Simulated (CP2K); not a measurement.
## HfRu under changes of volume

One of the cells (16.896 Å³/atom); the others are scaled copies at fixed shape and fractional positions:

```
Hf Ru
1.0
     3.23300    0.00000    0.00000
     0.00000    3.23300    0.00000
     0.00000    0.00000    3.23300
Hf Ru
1 1
Cartesian
  0.0000 0.0000 0.0000
  1.6165 1.6165 1.6165
```

```yaml
Program: CP2K 2026.2
Functional: PBE
Potentials_or_basis: POTENTIAL_UZH Hf GTH-PBE-q12, Ru GTH-PBE-q16; TZVP-MOLOPT-PBE-GTH basis
Density_cutoff: 6123 eV
k_mesh: 8 × 8 × 8
Occupations: fermi-dirac, width 0.05 eV
Spin: no spin polarisation
```

```tsv
volume (Å³/atom)	energy over the lowest point (meV/atom)	pressure (GPa)
15.882	57.56	16.4
16.220	28.10	11.2
16.558	9.30	6.4
16.896	0.26	2.1
17.234	0.00	-1.8
17.572	?	?
17.910	22.42	-8.5
```

**Question.** What does the run at 17.572 Å³/atom give?

**Answer.** Energy over the lowest point 7.69 meV/atom; pressure -5.3 GPa.

Worked out: A Birch-Murnaghan fit of order 3 (a polynomial in V^(-2/3)) to the other rows has its minimum at 17.08 Å³/atom with B0 = V·E''(V) = 199 GPa and B' = 4.1. It gives 7.62 meV/atom at 17.572 Å³/atom, against the run's 7.69, and -dE/dV = -5.4 GPa, against -5.3.

Energies are extrapolated to zero smearing.

Caveats: the basis of atomic orbitals isn't converged, which shifts pressures, moduli and gaps.

Run times: 7 timed runs behind this (PBE single point; inputs of 2 atoms) needed 55 to 90 s of wall time each (median 66 s), on one thread of Arm Neoverse V1. Launch command: `OMP_NUM_THREADS=1 cp2k.psmp -i hfru_eos.inp -o hfru_eos.out`. The hosts were shared, so the times are rough.
